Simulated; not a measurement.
# Cu3Sn: how the energy converges with the cutoff

Cu3Sn, P1, a = 4.312 Å, b = 5.599 Å, c = 4.662 Å, α, β, γ = 88.7°, 91.1°, 90.3°. The program: PBE, PAW, cutoff varied, Γ-centred 8×6×6 mesh on 8 atoms, Gaussian smearing 0.10 eV; no spin polarisation. Single points at one geometry with displaced atoms, the cutoff alone changed; ΔE is the energy at zero smearing over the run at 600 eV. The runs up to 350 eV lie under the cutoff recommended for these PAW datasets.

| cutoff (eV) | ΔE (meV/atom) |
| --- | --- |
| 200 | ? |
| 250 | 2005.73 |
| 300 | 207.41 |
| 350 | 13.11 |
| 420 | 2.87 |

Assume ΔE falls exponentially with the cutoff, fit y = ln ΔE against x, the cutoff in eV, to the other rows, and predict the missing value.

y = 7.604, 5.335, 2.573, 1.054. Means x = 330.0, y = 4.1415; Σ(Δx)² = 15800, ΣΔxΔy = -622.0; the slope is their ratio. y = 17.13 − 0.03937 x, a factor of ten per 58 eV. At 200 eV this gives ΔE = 10467.18 meV/atom. The run gave 12826.78, a ratio of 0.82. Between neighbouring rows the decay runs from a factor of ten per 42 eV to one per 106 eV, so one exponential is only a rough guide. The fast fall gives way to a slow tail, so a fit to low cutoffs promises convergence too early.

8 further runs of this set didn't finish or converge.

Cost: 6 runs of about 21 core-minutes in all, on Intel Xeon Processor @ 2.50GHz (Skylake/Cascade Lake) (shared hosts).